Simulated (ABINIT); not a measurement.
## NbC (Niobocarbide) in ABINIT: the effect of functional

NbC (Niobocarbide):

```xyz
2
Lattice="0.0000 2.2346 2.2346 2.2346 0.0000 2.2346 2.2346 2.2346 0.0000" Properties=species:S:1:pos:R:3 pbc="T T T"
Nb    0.0000    0.0000    0.0000
C     2.2346    2.2346    2.2346
```

Alike in all runs:

```yaml
Program: ABINIT 10.8.3 (patched build)
Task: equation of state
Potentials_or_basis: JTH PAW PBE v2.0
Cutoff: 626 eV
k_mesh: 10 × 10 × 10
Occupations: fermi-dirac, width 0.05 eV
Spin: no spin polarisation
```

```tsv
functional	V0 of scaled cells (Å³/atom)	B0 (GPa)
PBE	11.26	301
LDA	10.85	333
PBEsol	11.01	321
RPBE	11.40	288
BLYP	?	?
AM05	10.95	323
revPBE	11.37	292
PW91	11.28	300
```

**Question.** What does the run with functional BLYP give?

**Answer.** V0 of scaled cells 11.68 Å³/atom; B0 272 GPa.

Caveats: pressures at fixed basis lie under the slope of the energies; the PAW data sets were made with another functional, which shifts forces and pressure a little (some runs).

Time and hardware: 8 timed runs behind this (inputs of 2 atoms) took 81 s to 1.9 min of wall time each (median 98 s), on one thread of Arm Neoverse V2. Among them: LDA equation of state, 81 s; PW91 equation of state, 1.9 min. This isn't a like-for-like benchmark. The hosts were shared, so the times are rough.
